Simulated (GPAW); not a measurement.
Crystal: ZnS.

```xyz
2
Lattice="0.0000 2.7020 2.7020 2.7020 0.0000 2.7020 2.7020 2.7020 0.0000" Properties=species:S:1:pos:R:3 pbc="T T T"
Zn    4.0530    4.0530    4.0530
S     0.0000    0.0000    0.0000
```

```yaml
Program: GPAW 26.7.0
Task: relaxation of cell and atoms
Functional: PBEsol
Dispersion: D4
Potentials_or_basis: PAW data sets generated in the run's folder for this functional
Cutoff: 600 eV
Basis: pw
k_mesh: 9 × 9 × 9
Occupations: fermi-dirac, width 0.05 eV
Spin: no spin polarisation
```

At the start: pressure -3.3 GPa; volume 19.73 Å³/atom.

Task: Where does the relaxation end?

Result: Over 7 steps the energy falls by 8.9 meV/atom and the volume is 18.77 Å³/atom (-4.8 %); space group F-43m (No. 216, to 0.05 Å).

Step by step:
```csv
step,energy change (eV),largest force (eV/Å),pressure (GPa),volume (Å³)
1,0.0000,0.0000,-3.35,39.45
2,-0.0047,0.0000,-2.92,39.21
3,-0.0116,0.0000,-2.10,38.76
4,-0.0170,0.0000,-0.93,38.17
5,-0.0177,0.0000,0.46,37.53
6,-0.0177,0.0000,0.45,37.53
7,-0.0178,0.0000,0.41,37.55
```

Final structure:
```
Zn S
1.0
     0.00000    2.65777    2.65777
     2.65777    0.00000    2.65777
     2.65777    2.65777    0.00000
Zn S
1 1
Direct
  0.75000 0.75000 0.75000
  0.00000 0.00000 0.00000
```

Caveat: the real-space grid changes only in steps as the cell moves.

The PBEsol+D4 cell relaxation behind this (2 atoms in its input) needed 3.4 min on one thread of Arm Neoverse V2. The host was shared, so the time is rough.
